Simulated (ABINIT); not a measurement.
# EuGe2 (P-3m1) in ABINIT: single point with PBE+D3(BJ)

Aim: the single point of EuGe2 with PBE+D3(BJ).

Everything below comes from runs of ABINIT 10.8.3 (patched build). Logs are shortened: lines on timing, memory, paths and dates and some standing lists are left out, and cuts for length are marked. The log counts tension as positive stress, the text compression.

## 1. The crystal as given

The structure is trigonal, space group P-3m1 (No. 164). Conventional cell: a = 4.358 Å, b = 4.358 Å, c = 4.291 Å, α = 90.00°, β = 90.00°, γ = 120.00°. Eu (site symmetry -3m) is surrounded by 12 Ge at 3.26 to 3.35 Å. Ge (site symmetry 3m) is surrounded by 3 Ge at 2.52 Å.

The cell comes from a database or a generator and needn't be the stable form of this composition.

## 2. Single point, PBE+D3(BJ), collinear spin, ferromagnetic start

File run.abi:

```
# Pseudopotentials
pp_dirpath "./"
pseudos "Eu.GGA_PBE-dft.xml, Ge.GGA_PBE-dft.xml"

# Structure
acell 4.3582518841 4.3582518841 4.29062733 Angstrom
rprim
     1.0000000000     0.0000000000     0.0000000000
    -0.5000000000     0.8660254038     0.0000000000
     0.0000000000     0.0000000000     1.0000000000
ntypat 2
znucl 63 32
natom 3
typat 1 2 2
xcart
     0.0000000000     0.0000000000     0.0000000000
    -0.0000000003     4.7550004927     3.9264909424
     4.1179512220     2.3775002460     4.1816196141

# Plane-wave basis
ecut 380.959407 eV
pawecutdg 28.0
pawxcdev 0
pawovlp 30

# k points
kptopt 1
ngkpt 5 5 4
nshiftk 1
shiftk 0.0 0.0 0.0

# Exchange and correlation
ixc 11
vdw_xc 7

# Bands and occupations
nband 32
occopt 3
tsmear 0.05 eV

# Spin
nsppol 2
spinat
     0.0000000000     0.0000000000     7.0000000000
     0.0000000000     0.0000000000     0.0000000000
     0.0000000000     0.0000000000     0.0000000000

# SCF cycle
nstep 100
tolvrs 1.0e-9

# Output
iomode 3
prtwf 0
prtden 0
prteig 0
prtebands 0
enunit 2
prtvol 2
```

Potentials or basis: unnamed-code PAW PBE default generated set, frozen core.

Started as:

```bash
$ abinit run.abi > log 2>&1
```

run.abo:

```text
[... set-up lines left out ...]
 ETOT  1  -287.87171016699    -2.879E+02 3.992E+00 3.768E+01 6.509E+00 6.509E+00
 ETOT  2  -290.87994419734    -3.008E+00 2.739E-01 1.449E+03 6.474E+00 3.524E-02
 ETOT  3  -287.43004819268     3.450E+00 3.533E-01 2.256E+01 6.750E+00 6.786E+00
 ETOT  4  -290.99395128779    -3.564E+00 3.706E+00 1.843E+03 6.555E+00 2.305E-01
 ETOT  5  -288.12552921607     2.868E+00 4.482E-01 9.627E+02 1.310E+00 1.541E+00
 ETOT  6  -287.68156937339     4.440E-01 3.585E-01 5.013E+01 5.355E+00 6.895E+00
 ETOT  7  -288.63851146160    -9.569E-01 9.078E-01 1.303E+03 6.495E+00 3.998E-01
 ETOT  8  -287.73435998450     9.042E-01 2.365E-01 1.182E+01 5.264E+00 5.664E+00
 ETOT  9  -287.77771266966    -4.335E-02 1.031E-01 4.296E+01 4.442E-01 5.220E+00
 ETOT 10  -287.74707518473     3.064E-02 4.676E-02 1.086E+01 1.190E+00 6.410E+00
[... 20 lines left out ...]
 ETOT 31  -287.76999286233     7.126E-06 2.141E-04 2.996E-03 6.693E-03 6.707E+00
 ETOT 32  -287.76999311417    -2.518E-07 4.479E-04 1.508E-03 1.028E-02 6.697E+00
 ETOT 33  -287.76999200724     1.107E-06 6.173E-04 9.083E-05 5.674E-03 6.703E+00
 ETOT 34  -287.76999213226    -1.250E-07 4.183E-04 2.974E-05 2.419E-04 6.703E+00
 ETOT 35  -287.76999212735     4.916E-09 3.693E-04 1.077E-06 4.849E-04 6.702E+00
 ETOT 36  -287.76999213179    -4.444E-09 3.447E-04 6.343E-07 1.970E-04 6.702E+00
 ETOT 37  -287.76999213565    -3.856E-09 1.914E-04 3.751E-07 1.645E-04 6.702E+00
 ETOT 38  -287.76999213589    -2.423E-10 2.759E-04 6.030E-08 1.013E-04 6.702E+00
 ETOT 39  -287.76999213614    -2.454E-10 1.032E-04 1.391E-08 3.893E-05 6.702E+00
 ETOT 40  -287.76999213621    -7.725E-11 2.734E-04 3.636E-10 1.138E-05 6.702E+00

 At SCF step   40       nres2   =  3.64E-10 < tolvrs=  1.00E-09 =>converged.

 Cartesian components of stress tensor (hartree/bohr^3)
  sigma(1 1)=  4.96305365E-05  sigma(3 2)=  0.00000000E+00
  sigma(2 2)=  4.96305358E-05  sigma(3 1)=  0.00000000E+00
  sigma(3 3)=  6.35590130E-05  sigma(2 1)=  0.00000000E+00

--- !ResultsGS
iteration_state: {dtset: 1, }
comment   : Summary of ground state results
lattice_vectors:
- [  8.2359024,   0.0000000,   0.0000000, ]
- [ -4.1179512,   7.1325007,   0.0000000, ]
- [  0.0000000,   0.0000000,   8.1081106, ]
lattice_lengths: [   8.23590,    8.23590,    8.10811, ]
lattice_angles: [ 90.000,  90.000, 120.000, ] # degrees, (23, 13, 12)
lattice_volume:   4.7629134E+02
convergence: {deltae: -7.725E-11, res2:  3.636E-10, residm:  2.734E-04, diffor: null, }
etotal    :  -2.87769992E+02
entropy   :   0.00000000E+00
fermie    :   2.05363743E-01
cartesian_stress_tensor: # hartree/bohr^3
- [  4.96305365E-05,   0.00000000E+00,   0.00000000E+00, ]
- [  0.00000000E+00,   4.96305358E-05,   0.00000000E+00, ]
- [  0.00000000E+00,   0.00000000E+00,   6.35590130E-05, ]
pressure_GPa:  -1.5968E+00
xred      :
- [  0.0000E+00,   0.0000E+00,   0.0000E+00, Eu]
- [  3.3333E-01,   6.6667E-01,   4.8427E-01, Ge]
- [  6.6667E-01,   3.3333E-01,   5.1573E-01, Ge]
cartesian_forces: # hartree/bohr
- [ -2.61551930E-28,  -1.51007077E-28,  -0.00000000E+00, ]
- [  0.00000000E+00,  -3.02014154E-28,  -4.70214603E-04, ]
- [  2.61551930E-28,   4.53021231E-28,   4.70214603E-04, ]
force_length_stats: {min:   3.02014154E-28, max:   4.70214603E-04, mean:   3.13476402E-04, }
...

 Integrated electronic and magnetization densities in atomic spheres:
 ------------------------------------------------------------------------------------------------------------
 Radius=ratsph(iatom), smearing ratsm=  0.0000. Diff(up-dn)=approximate z local magnetic moment.
    Atom    Radius    up_density   dn_density  Total(up+dn)  Diff(up-dn)
    1 Eu   2.63806    10.748337     4.046383     14.794721     6.701954
    2 Ge   2.63806     6.599804     6.620444     13.220248    -0.020640
    3 Ge   2.63806     6.599804     6.620444     13.220248    -0.020640
 ------------------------------------------------------------------------------------------------------------
  Sum:                23.947945    17.287271     41.235216     6.660675
 Total magnetization (from the atomic spheres):                6.660675
 Total magnetization (exact up - dn):                          6.870044

================================================================================

 ----iterations are completed or convergence reached----

 Mean square residual over all n,k,spin=   77.919E-08; max=  27.344E-05
   0.0000  0.0000  0.0000    1  9.41026E-09 kpt; spin; max resid(k); each band:
  1.78E-14 2.81E-16 2.82E-16 1.39E-15 1.68E-15 1.68E-15 2.87E-15 2.87E-15
  2.21E-16 2.32E-16 2.37E-16 2.92E-14 7.66E-14 3.45E-14 6.89E-13 2.09E-12
  4.75E-14 3.86E-14 1.10E-11 1.42E-13 6.70E-12 8.98E-15 8.99E-15 5.54E-13
  7.00E-16 5.19E-14 2.50E-13 1.44E-10 2.70E-11 5.77E-11 3.80E-09 9.41E-09
   0.2000  0.0000  0.0000    1  5.57421E-10 kpt; spin; max resid(k); each band:
  1.86E-14 5.56E-16 1.13E-15 2.42E-15 3.30E-16 4.32E-16 1.12E-15 3.63E-15
  8.07E-16 2.70E-16 7.88E-16 3.11E-14 7.90E-14 1.10E-13 7.07E-13 8.00E-14
  1.21E-12 1.03E-12 5.33E-12 1.74E-13 1.31E-13 4.15E-13 1.92E-14 2.30E-11
  2.77E-14 1.51E-13 6.38E-12 1.03E-11 3.08E-12 3.44E-11 6.60E-12 5.57E-10
   0.4000  0.0000  0.0000    1  5.02580E-11 kpt; spin; max resid(k); each band:
  1.71E-14 6.71E-16 1.96E-15 2.64E-15 1.72E-16 9.46E-16 5.10E-16 5.85E-16
  4.82E-16 3.18E-15 2.33E-15 1.27E-13 6.28E-14 7.17E-14 2.82E-13 1.90E-13
  3.03E-13 3.48E-13 1.70E-12 1.80E-12 1.87E-13 5.29E-14 3.44E-15 1.37E-14
  2.37E-14 4.67E-14 5.03E-11 2.05E-12 3.12E-13 2.06E-11 1.65E-12 7.22E-12
   0.2000  0.2000  0.0000    1  8.33708E-05 kpt; spin; max resid(k); each band:
  1.87E-14 1.24E-15 1.35E-15 2.74E-15 6.54E-16 3.22E-16 8.90E-16 3.26E-15
[... 138 lines left out ...]
   0.4000  0.0000  0.5000    2  1.31976E-07 kpt; spin; max resid(k); each band:
  4.42E-14 2.18E-15 3.55E-15 2.10E-15 2.90E-15 6.39E-16 6.72E-16 2.34E-15
  4.34E-16 4.89E-15 2.53E-15 3.22E-13 2.73E-14 2.37E-13 8.23E-14 1.06E-13
  9.34E-14 1.70E-13 1.19E-13 2.71E-12 6.46E-12 9.96E-12 1.18E-11 2.52E-12
  4.82E-13 1.85E-12 1.54E-12 1.41E-10 2.29E-10 6.86E-10 1.32E-07 3.53E-08
   0.2000  0.2000  0.5000    2  2.18275E-04 kpt; spin; max resid(k); each band:
[... 475 lines left out ...]
 -32.68376  -19.06590  -19.06008  -18.98486  -18.95565  -18.94682  -18.89462  -18.88783
 -18.86155  -18.85196  -18.81279  -12.21180  -12.20930  -12.14576   -5.61691    0.01630
   2.86596    3.96108    4.90066    6.16018    7.46464    8.06359    8.44627    9.35603
   9.62151    9.81728    9.88264    9.95576    9.96089   10.19275   10.20559   10.20705
 kpt#   3, nband= 32, wtk=  0.06000, kpt=  0.4000  0.0000  0.0000 (reduced coord)
 -32.67980  -19.09801  -19.09125  -18.98708  -18.95956  -18.93215  -18.88157  -18.85777
 -18.84756  -18.84136  -18.81938  -12.33796  -12.18619  -12.17336   -4.45234   -2.24199
   2.50769    3.86443    4.26643    6.93082    7.95843    8.93589    9.15740    9.35249
   9.76851    9.83199    9.90287    9.94439   10.09956   10.18457   10.22653   10.83797
 kpt#   4, nband= 32, wtk=  0.06000, kpt=  0.2000  0.2000  0.0000 (reduced coord)
 -32.68056  -19.11052  -19.05868  -18.99750  -18.96046  -18.93363  -18.88120  -18.86006
[... 53 lines left out ...]
 kpt#  15, nband= 32, wtk=  0.06000, kpt=  0.4000  0.0000  0.5000 (reduced coord)
 -32.67526  -19.09777  -19.09201  -18.98583  -18.96205  -18.93140  -18.88142  -18.85782
 -18.84782  -18.84002  -18.81750  -12.36931  -12.27554  -12.14363   -4.41881   -1.78410
   2.07288    2.80627    4.19319    5.45305    9.40415    9.52851    9.72381    9.80064
   9.89146    9.89438    9.89747   10.42230   10.51373   10.70897   11.07645   11.33270
 kpt#  16, nband= 32, wtk=  0.06000, kpt=  0.2000  0.2000  0.5000 (reduced coord)
 -32.67597  -19.11109  -19.05833  -18.99662  -18.96088  -18.93556  -18.88052  -18.85909
 -18.85182  -18.84645  -18.81452  -12.38123  -12.23944  -12.15721   -4.57174   -1.40837
   2.07062    2.42430    4.65154    6.03835    8.23633    8.96666    9.75602    9.81503
   9.82375    9.87046    9.87971   10.19755   10.22309   10.69165   11.18596   11.38889
 kpt#  17, nband= 32, wtk=  0.06000, kpt=  0.4000  0.2000  0.5000 (reduced coord)
 -32.67411  -19.13259  -19.05548  -19.00568  -18.96384  -18.92059  -18.89503  -18.84545
 -18.84263  -18.83298  -18.81741  -12.35055  -12.26912  -12.18810   -3.91146   -2.68551
   1.73663    3.61882    3.74871    6.69855    8.70079    9.08544    9.70722    9.81238
   9.85936    9.91307    9.96718   10.06831   10.23412   11.16010   11.17284   11.56384
 Total charge density [el/Bohr^3]
)     Maximum=    7.8891E+00  at reduced coord.    0.6750    0.3250    0.5250
)Next maximum=    7.8891E+00  at reduced coord.    0.6500    0.3250    0.5250
)     Minimum=    7.4759E-03  at reduced coord.    0.5000    0.0000    0.0000
)Next minimum=    7.4759E-03  at reduced coord.    0.0000    0.5000    0.0000
   Integrated=    4.5000E+01
 Spin up density      [el/Bohr^3]
)     Maximum=    3.9458E+00  at reduced coord.    0.6750    0.3250    0.5250
)Next maximum=    3.9458E+00  at reduced coord.    0.6500    0.3250    0.5250
)     Minimum=    4.0793E-03  at reduced coord.    0.5000    0.0000    0.0000
)Next minimum=    4.0793E-03  at reduced coord.    0.0000    0.5000    0.0000
   Integrated=    2.5935E+01
 Spin down density    [el/Bohr^3]
)     Maximum=    3.9433E+00  at reduced coord.    0.6750    0.3250    0.5250
)Next maximum=    3.9433E+00  at reduced coord.    0.6500    0.3250    0.5250
)     Minimum=   -1.6462E-01  at reduced coord.    0.0000    0.0000    0.0000
)Next minimum=   -1.2700E-01  at reduced coord.    0.0000    0.0000    0.0250
   Integrated=    1.9065E+01
 Magnetization (spin up - spin down) [el/Bohr^3]
)     Maximum=    2.5809E+00  at reduced coord.    0.0000    0.0000    0.0000
)Next maximum=    2.4000E+00  at reduced coord.    0.0000    0.0000    0.9750
)     Minimum=   -1.0705E-03  at reduced coord.    0.6500    0.3250    0.3500
)Next minimum=   -1.0705E-03  at reduced coord.    0.6750    0.3250    0.3500
   Integrated=    6.8700E+00
 Relative magnetization (=zeta, between -1 and 1)
)     Maximum=    1.1462E+00  at reduced coord.    0.0000    0.0000    0.0000
)Next maximum=    1.1184E+00  at reduced coord.    0.0000    0.0000    0.9750
)     Minimum=   -1.3916E-02  at reduced coord.    0.6500    0.3250    0.2750
)Next minimum=   -1.3916E-02  at reduced coord.    0.6750    0.3250    0.2750

--- !EnergyTerms
iteration_state     : {dtset: 1, }
comment             : Components of total free energy in Hartree
kinetic             :  2.12475100001072E+01
hartree             :  1.01085768750732E+02
xc                  : -1.21786048825834E+01
Ewald energy        : -1.76604702315703E+02
psp_core            :  9.57004293694568E+00
local_psp           : -2.45841125913176E+02
PAW spherical_terms :  1.49899375370135E+01
VdWaals_dft_d       : -3.83086468591311E-02
internal            : -2.87769482533524E+02
'-kT*entropy'       : -5.09318397532572E-04
total_energy        : -2.87769991851921E+02
total_energy_eV     : -7.83062039828543E+03
...

--- !EnergyTermsDC
iteration_state     : {dtset: 1, }
comment             : '"Double-counting" decomposition of free energy'
band_energy         : -1.77593823414231E+01
Ewald energy        : -1.76604702315703E+02
psp_core            :  9.57004293694568E+00
xc_dc               : -1.00917034602251E+02
PAW spherical_terms : -2.02009784852535E+00
VdWaals_dft_d       : -3.83086468591311E-02
internal            : -2.87769482817815E+02
'-kT*entropy'       : -5.09318397532572E-04
total_energy_dc     : -2.87769992136213E+02
total_energy_dc_eV  : -7.83062040602140E+03
...

--- !EnergyTermsWithPAWCore
iteration_state     : {dtset: 1, }
comment             : 'Components of total free energy, including PAW core contributions'
Total energy        : -1.43926332012247E+04
Total energy DC     : -1.43926332015090E+04
Total energy (eV)   : -3.91643501135254E+05
Total energy DC (eV): -3.91643501142990E+05
...

 Cartesian components of stress tensor (hartree/bohr^3)
  sigma(1 1)=  4.96305365E-05  sigma(3 2)=  0.00000000E+00
  sigma(2 2)=  4.96305358E-05  sigma(3 1)=  0.00000000E+00
  sigma(3 3)=  6.35590130E-05  sigma(2 1)=  0.00000000E+00

-Cartesian components of stress tensor (GPa)         [Pressure= -1.5968E+00 GPa]
- sigma(1 1)=  1.46018080E+00  sigma(3 2)=  0.00000000E+00
- sigma(2 2)=  1.46018078E+00  sigma(3 1)=  0.00000000E+00
- sigma(3 3)=  1.86997072E+00  sigma(2 1)=  0.00000000E+00

== END DATASET(S) ==============================================================
================================================================================

 -outvars: echo values of variables after computation  --------
            acell      8.2359024487E+00  8.2359024487E+00  8.1081105620E+00 Bohr
           etotal     -2.8776999214E+02
            fcart     -2.6155192973E-28 -1.5100707703E-28 -0.0000000000E+00
                       0.0000000000E+00 -3.0201415407E-28 -4.7021460279E-04
                       2.6155192973E-28  4.5302123110E-28  4.7021460279E-04
            rprim      1.0000000000E+00  0.0000000000E+00  0.0000000000E+00
                      -5.0000000000E-01  8.6602540380E-01  0.0000000000E+00
                       0.0000000000E+00  0.0000000000E+00  1.0000000000E+00
           strten      4.9630536507E-05  4.9630535784E-05  6.3559013049E-05
                       0.0000000000E+00  0.0000000000E+00  0.0000000000E+00
           xangst      0.0000000000E+00  0.0000000000E+00  0.0000000000E+00
                      -2.3098967137E-18  2.5162378985E+00  2.0778095256E+00
                       2.1791259421E+00  1.2581189493E+00  2.2128178044E+00
             xred      0.0000000000E+00  0.0000000000E+00  0.0000000000E+00
                       3.3333333333E-01  6.6666666667E-01  4.8426707001E-01
                       6.6666666667E-01  3.3333333333E-01  5.1573292999E-01
 Calculation completed.
```

Run time: 5.3 min. Hardware: 1 thread of Arm Neoverse V1, shared host; peak memory 0.38 GiB.

Results:

```yaml
Free_energy: -7830.6204 eV
Pressure: -1.6 GPa
Largest_force: 0.024 eV/Å
Band_gap_on_the_k_mesh: none (metal or under the smearing width)
Net_moment: 6.87 μB per cell
Site_moments: Eu +6.70; Ge -0.02 μB
```

Forces on the atoms (eV/Å):
```
Eu   0.000  0.000  0.000
Ge   0.000  0.000 -0.024
Ge   0.000  0.000  0.024
```

Levels at points of the mesh, in eV from the Fermi level:
Spin up:
| k point | band 22 | band 23 | band 24 | band 25 | band 26 | band 27 | band 28 | band 29 | band 30 | band 31 |
| --- | --- | --- | --- | --- | --- | --- | --- | --- | --- | --- |
| (0.00, 0.00, 0.00) | -0.40 | -0.40 | -0.38 | -0.32 | -0.26 | -0.12 | 2.20 | 2.20 | 3.10 | 3.24 |
| (0.00, 0.00, 0.50) | -0.36 | -0.36 | -0.32 | -0.10 | -0.10 | -0.06 | -0.06 | 1.65 | 1.65 | 2.85 |
Spin down:
```csv
k point,band 17,band 18,band 19,band 20,band 21,band 22
"(0.00, 0.00, 0.00)",-2.46,-2.46,-1.51,0.13,1.91,1.91
"(0.00, 0.00, 0.50)",-2.59,-1.89,-1.89,0.31,0.31,2.14
```

Caveat: the k mesh is coarse (spacing up to 0.37 Å⁻¹), so the values aren't converged; spin-orbit coupling is left out, which moves the levels of the heavy elements; without U or exact exchange the f levels are misplaced, which can close gaps and shift moments and volumes; pairwise dispersion overbinds metals, which lowers pressure and volume; the atomic spheres overlap. The state reached can hang on the start; a lower one may exist.
